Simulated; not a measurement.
## Cu: ideal shear of a crystal plane

The calculation used DFT PBEsol, scalar-relativistic, plane waves, PAW. Cutoff 420 eV, Γ-centred 27×27×5 k-points, Gaussian smearing of 0.15 eV. No spin polarisation. Energies are free energies at this smearing, counted from the undisturbed cell; pressure is positive in compression.

Zero of the scan (relaxed at this level):

```yaml
crystal:
  lattice:
    - [1.78169, -1.78169, 0.00000]
    - [1.78169, 0.00000, -1.78169]
    - [7.12674, 7.12674, 7.12674]
  atoms:
    - { symbol: Cu, position: [0.66667, 0.66667, 0.08332] }
    - { symbol: Cu, position: [0.00000, 0.00000, 0.91665] }
    - { symbol: Cu, position: [0.33333, 0.33333, 0.24998] }
    - { symbol: Cu, position: [0.66667, 0.66667, 0.58332] }
    - { symbol: Cu, position: [0.00000, 0.00000, 0.41665] }
    - { symbol: Cu, position: [0.33333, 0.33333, 0.74998] }
```

The cut lies on the cell's a–b face, a (1 1 1) plane (indices in the standard cell, whose axes needn't be the Cartesian ones shown) of area 5.50 Å², between layers 2.06 Å apart. Vector c is tilted by f times 1·a + 0·b (length 2.520 Å) with the atoms' Cartesian places fixed: one unrelaxed fault a cell. The traction is dγ/du, the slope of γ against the slip u in Å. Some rows repeat others by symmetry and weren't run.

| f | γ (mJ/m²) | traction (GPa) |
| --- | --- | --- |
| 0.0000 | 0 | 0.0 |
| 0.1000 | 78 | 6.0 |
| 0.2000 | 287 | 10.1 |
| 0.3000 | 559 | 10.7 |
| 0.4000 | 789 | 6.9 |
| 0.5000 | 879 | 0.0 |
| 0.6000 | 789 | -6.9 |
| 0.8000 | 287 | -10.1 |

Question: Read off the first barrier and the stress needed to climb it, and compare with Frenkel's sinusoid.

Answer: The first sampled maximum lies at f = 0.500, a slip of 1.26 Å, with γ ≈ 879 mJ/m², which stands in for the unstable fault energy γ_us, and the steepest sampled slope before it is 10.7 GPa. A sinusoid γ = γ_us sin²(πu/λ) with its maximum there has λ = 2.52 Å and a largest slope πγ_us/λ = 11.0 GPa (1 mJ/m² per Å = 0.01 GPa). The stand-in is too high: the stress and forces give a traction of 22.2 GPa across the line at this point, so it is no saddle, and slip that bends off the line crosses lower.

Question: Is there a metastable fault on this line?

Answer: Apart from points where γ returns to about zero, no local minimum shows among the samples, so at this sampling the line offers no fault for a dislocation to split on; a fault can still lie off the line.

The cut is rigid; relaxing the faces lowers these energies and usually the stresses.

In a metal these slopes depend on the k mesh and the smearing.

Cost: 6 runs of about 33 core-minutes in all, on Arm Neoverse V2 (shared hosts).